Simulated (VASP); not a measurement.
## MgGeP2 in VASP: the effect of functional

The system is MgGeP2.

```
Ge P Mg
1.0
    -2.87964    2.87964    5.31203
     2.87964   -2.87964    5.31203
     2.87964    2.87964   -5.31203
Ge P Mg
2 4 2
Direct
  0.75000 0.25000 0.50000
  0.00000 0.00000 0.00000
  0.65544 0.12500 0.03044
  0.09456 0.62500 0.96956
  0.37500 0.34456 0.46956
  0.87500 0.90544 0.53044
  0.25000 0.75000 0.50000
  0.50000 0.50000 0.00000
```

The cell comes from a database or a generator and needn't be the stable form of this composition.

Alike in all runs:

| Property | Result |
| --- | --- |
| Program | VASP 6.6.1 |
| Task | band structure |
| Potentials or basis | VASP PAW PBE potentials, release 64 (Ge_d, P, Mg) |
| Cutoff | 520 eV |
| k mesh | 5 × 5 × 5 |
| Occupations | fermi-dirac, width 0.05 eV |
| Spin | no spin polarisation |

```tsv
functional	gap on the mesh (eV)	pressure (GPa)	largest force (eV/Å)
RPBE	1.57	3.3	0.17
revPBE	1.55	2.9	0.15
BLYP	1.64	4.7	0.41
AM05	?	?	?
```

Question: What does the run with functional AM05 give?

Answer: gap on the mesh 1.43 eV; pressure 0.0 GPa; largest force 0.01 eV/Å.

Caveats: the PAW data sets were made with another functional, which shifts forces and pressure a little.

Wall-clock times with 8 atoms in the input: revPBE band structure, 11 min; RPBE band structure, 14 min; AM05 band structure, 16 min; BLYP band structure, 16 min. They ran on one MPI rank of Intel Xeon 6975P-C (Granite Rapids). Launch command: `mpirun -np 1 vasp_std > vasp.out`. Each time covers all that its run computed. The hosts were shared, so the times are rough.
